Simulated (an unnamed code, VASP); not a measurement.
**Two plane-wave programs on TlCl**

Contents of INCAR:

```
ALGO     = Fast           # electronic algorithm
EDIFF    = 1E-6           # SCF threshold, eV
ENCUT    = 520            # plane-wave cutoff, eV
GGA      = CA             # functional
ISIF     = 2              # what is computed and relaxed
ISMEAR   = 0              # smearing method
LASPH    = True           # aspherical terms in the spheres
LCHARG   = False          # write CHGCAR
LREAL    = False          # projectors in reciprocal space
LWAVE    = False          # write WAVECAR
NBANDS   = 17             # bands
NELM     = 100            # most SCF steps
PREC     = Accurate       # precision mode
SIGMA    = 0.05           # smearing width, eV
```

File KPOINTS:

```
k-points
0
Gamma
  8 8 8
```

File POSCAR:

```
TlCl
1.0
    3.8340000000      0.0000000000      0.0239625000
    0.0000000000      3.8340000000      0.0000000000
    0.0239625000      0.0000000000      3.8340000000
Tl Cl
1 1
Direct
    0.0000000000      0.0000000000      0.0000000000
    0.5000000000      0.5000000000      0.5000000000
```

Input for the unnamed code:

```yaml
crystal:
  lattice:
    - [3.834, 0.0, 0.0239625]
    - [0.0, 3.834, 0.0]
    - [0.0239625, 0.0, 3.834]
  atoms:
    - { symbol: Tl, position: [0.0, 0.0, 0.0] }
    - { symbol: Cl, position: [0.5, 0.5, 0.5] }
basis:
  ecutwfc: 420
kpoints:
  mp_grid: { grid: [8, 8, 8] }
hamiltonian:
  xc: lda
scf:
  occupations: { method: gaussian, width: 0.05 }
output:
  forces: true
  stress: true
  eigenvalues: true
```

Change from the starting cell: strain +0.0125 x Voigt [0, 0, 0, 0, 1, 0], atoms carried along.

Alike in both runs: task single point; functional LDA; k mesh 8 × 8 × 8; occupations gaussian, width 0.05 eV; no spin polarisation.

|  | VASP | unnamed code |
| --- | --- | --- |
| version | VASP 6.6.1 | unnamed code |
| potentials or method | VASP PAW LDA potentials, release 64 (Tl_d, Cl) | scalar-relativistic, plane waves, PAW |
| plane-wave cutoff (eV) | 520 | 420 |
| valence electrons in the cell | 20 | 20 |

The unnamed code gave:

| Quantity | Value |
| --- | --- |
| gap on the k mesh at the Fermi level (eV) | 1.86 |
| least direct gap on the mesh (eV) | 1.86 |
| pressure (GPa) | -3.2 |
| largest component of the traceless stress (GPa) | 0.07 |

Question: Which values does VASP return?

Answer: gap on the k mesh at the Fermi level (eV): 1.84; least direct gap on the mesh (eV): 1.84; pressure (GPa): -3.2; largest component of the traceless stress (GPa): 0.07.

Caveats: spin-orbit coupling is left out, which as a rule narrows the gap of such compounds by several tenths of an eV. A k mesh can miss the band edges.

How long it took:

|  | unnamed code | VASP |
| --- | --- | --- |
| wall time | 3.2 s | not given |
| run on | 1 thread | 1 core |
| processor | not recorded | Intel Xeon Platinum 8488C (Sapphire Rapids) |
| launch command | `dft run input.yaml --threads 1 --pin off --max-ram 1228MiB --backend cpu --events-out ev --progress --plain --runs-dir out` | `mpirun -np 1 vasp_std > vasp.out` |

Each run was timed once on a host shared with other jobs, which can slow it. A run may also have computed things that aren't shown. The unnamed code was a development build.
